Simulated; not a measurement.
ThAs, space group Fm-3m, an SCF with some post-processing

Program: an electronic-structure code through its Python package.

Run as a notebook:

```python
from collections import defaultdict
from pathlib import Path
import itertools

import dft as az
import numpy as np

config = {
    "functional": "lda",
    "occupations": "gaussian",
}
```

```python
crystal = (
    az.Lattice.from_parameters(4.222842, 4.222842, 4.222842, alpha=60.0, beta=60.0, gamma=60.0)
    .atom("Th", (0.0, 0.0, 0.0))
    .atom("As", (0.5, 0.5, 0.5))
)
```

```python
len(crystal.resolved().sites)
```

    2

```python
model = crystal.calculation()
model = model.functional(config["functional"])
model = model.kpoints(7).occupations(config["occupations"])
model = model.pseudopotentials("paw")
model = model.compute(potential_components=True, density=True, density_of_states={"energy_step": 0.1, "method": "smearing", "broadening_width": 0.2, "projected": True}, bader_charges=True)
planned = model.session().plan(threads=1)
facts = planned.describe()
print("plan:", facts["n_bands"], "bands,", len(facts["kpoints_frac"]), "k-points, plane waves", facts["n_pw_range"], "grid", facts["fft_dense"])
result = planned.execute()
r = result.report

{key: value for key, value in r.items() if isinstance(value, (int, float)) and "ev" in key}
```

    DeckWarning: basis.ecutwfc = 420 eV, auto-derived from the records' recommended cutoffs: set by Th (normal level)
    plan: 18 bands, 20 k-points, plane waves [1018, 1051] grid [30, 30, 30]
    {'gap_by_band_count_ev': -2.5400556652646458,
     'fermi_energy_ev': 13.693439663447585,
     'harris_foulkes_ev': -17648.82549296482,
     'free_energy_ev': -17648.825492913227,
     'internal_energy_ev': -17648.817800500776,
     'lagrangian_ev': -17648.825492913227,
     'energy_sigma0_ev': -17648.821646707,
     'lagrangian_sigma0_ev': -17648.821646707,
     'lagrangian_above_aufbau_ev': -0.00566558916806534,
     'entropy_ts_ev': 0.0076924124532043794,
     'loop_fermi_energy_ev': 13.693439663549322,
     'occupations_fermi_energy_ev': 13.693439663447585}

```python
r["n_iterations"], r["closed_by"]
```

    (6, 'deck_thresholds')

```python
r["mixing_algorithm"], r["preconditioner"], r["eigensolver"]
```

    ('MSR1', 'Kerker', 'band_cg')

```python
print("%-22s %14.5f eV" % ("F = E - TS", r["free_energy_ev"]))
print("%-22s %14.5f eV" % ("E", r["internal_energy_ev"]))
print("%-22s %14.5f eV" % ("Harris-Foulkes", r["harris_foulkes_ev"]))
print("%-22s %14.5f eV" % ("Fermi level", r["fermi_energy_ev"]))
```

    F = E - TS               -17648.82549 eV
    E                        -17648.81780 eV
    Harris-Foulkes           -17648.82549 eV
    Fermi level                  13.69344 eV

```python
print(model.to_python())
```

    (
        az.Lattice.from_parameters(4.222842, 4.222842, 4.222842, alpha=60.0, beta=60.0, gamma=60.0)
        .atom("Th", (0.0, 0.0, 0.0))
        .atom("As", (0.5, 0.5, 0.5))
        .calculation()
        .kpoints(7, 7, 7)
        .functional("lda")
        .pseudopotentials(kind="paw")
        .occupations(method="gaussian")
        .density()
        .potential_components()
        .bader_charges()
        .density_of_states(energy_step=0.1, method="smearing", broadening_width=0.2, projected=True)
    )

```python
folder = Path(result.write_results("parts"))
text = (folder / "v_comp_z.tsv").read_text().splitlines()
rows = np.array([line.split() for line in text if not line.startswith("#")], dtype=float)
print(text[0])
print(np.array2string(rows[:: max(len(rows) // 12, 1)], precision=3, suppress_small=True))
```

    # z_ang	v_loc[eV]	v_h[eV]	v_xc[eV]
    [[  0.      8.455 -10.027 -12.361]
     [  0.282   9.026  -9.576 -12.076]
     [  0.563  10.518  -8.208 -11.429]
     [  0.845  11.829  -5.794 -10.822]
     [  1.126  10.531  -1.932 -10.452]
     [  1.408   6.096   3.766 -10.317]
     [  1.689   0.466  10.702 -10.396]
     [  1.971  -3.824  16.054 -10.498]
     [  2.252  -3.824  16.054 -10.498]
     [  2.534   0.466  10.702 -10.396]
     [  2.815   6.096   3.766 -10.317]
     [  3.097  10.531  -1.932 -10.452]
     [  3.378  11.829  -5.794 -10.822]
     [  3.66   10.518  -8.208 -11.429]
     [  3.941   9.026  -9.576 -12.076]]

```python
# valence electrons inside a sphere about each atom
rho = result.density()
total = sum(channel.density_e_per_ang3 for channel in rho.channels[:2])
grid_cell = np.asarray(rho.fft_grid_basis) @ result.lattice.cell_ang
mesh = np.stack(np.meshgrid(*[np.arange(n) / n for n in rho.dims], indexing="ij"), axis=-1)
for site in result.lattice.sites:
    offset = mesh - site.position_ang @ np.linalg.inv(grid_cell)
    offset -= offset.round()
    distance = np.min([np.linalg.norm((offset + shift) @ grid_cell, axis=-1) for shift in itertools.product((-1, 0, 1), repeat=3)], axis=0)
    inside = [total[distance < radius].sum() * rho.cell_volume_ang3 / total.size for radius in (0.8, 1.0, 1.2)]
    print(site.symbol, "electrons within 0.8, 1.0, 1.2 A:", np.round(inside, 2))

dos = result.density_of_states()
energy = np.asarray(dos.energies_ev) - dos.fermi_ev
projected = result.projected_density_of_states()
by_shell = defaultdict(float)
for site in projected.sites:
    for shell in site.shells:
        for part in shell.curves:
            by_shell[f"{site.species} {'spdf'[shell.l]}"] += np.sum(part.g_bin_mean_per_ev, axis=0)
print("E - E_F  " + " ".join(f"{name:>7s}" for name in by_shell))
for e in np.arange(-5, 5 + 0.1, 1.0):
    print(f"{e:7.1f}  " + " ".join(f"{np.interp(e, energy, curve):7.3f}" for curve in by_shell.values()))

charges = result.bader_charges()
for atom in charges.atoms:
    print(f"Bader charge {atom.symbol:2s} {atom.partial_charge_e:+.3f} e")
```

    Th electrons within 0.8, 1.0, 1.2 A: [2.95 5.38 7.19]
    As electrons within 0.8, 1.0, 1.2 A: [10.64 12.08 13.25]
    E - E_F     Th s    Th p    Th d    Th f    As s    As p    As d
       -5.0    0.075   0.003   0.102   0.002   0.002   0.162   0.000
       -4.0    0.192   0.022   0.300   0.047   0.023   0.630   0.000
       -3.0    0.036   0.055   1.026   0.103   0.026   1.634   0.000
       -2.0    0.000   0.043   0.318   0.159   0.000   0.719   0.000
       -1.0    0.004   0.001   0.279   0.077   0.003   0.074   0.000
        0.0    0.028   0.002   0.731   0.550   0.004   0.093   0.001
        1.0    0.022   0.003   0.901   2.086   0.001   0.050   0.001
        2.0    0.015   0.002   0.235   5.529   0.006   0.032   0.001
        3.0    0.000   0.000   0.000   0.000   0.000   0.000   0.000
        4.0    0.000   0.000   0.000   0.000   0.000   0.000   0.000
        5.0    0.000   0.000   0.000   0.000   0.000   0.000   0.000
    Bader charge Th +1.637 e
    Bader charge As -1.637 e

What to keep in mind:
- Total energies depend on the potentials; only differences at equal settings carry meaning. A total without «per atom» is that of the cell as typed.
- The mesh is modest for a metal, so energies can be off by several to tens of meV an atom and pressures by half a GPa or more; differences at equal mesh fare better.
- An absolute Fermi energy rests on an arbitrary zero of the periodic potential and has no direct meaning.
- Projections exist only for the shells that the potentials hold, some of them semicore, and samples at single energies can miss narrow peaks.
- A gap by band count of zero or less means overlapping bands, a metal, and at an odd count of electrons it is no gap at all.
- Densities and potentials on the grid are those of the valence electrons, and inside the cores they hang on the potentials used.
- The starting cell is as deposited in a crystallographic database; the results hold for this polymorph, which needn't be the stable one.
- Gaps and levels are Kohn-Sham values on a finite set of k-points, without spin-orbit coupling.
- Warnings are shown shortened and without file and line.
- The computed bands are complete only to about 1.3 eV above the Fermi level; beyond that the density of states is undercounted.
- Finished in 8 s on 1 thread of Arm Neoverse V2, with other jobs on the host, peak memory 0.38 GiB.

(Lines on the test bed's own set-up are left out of the output.)
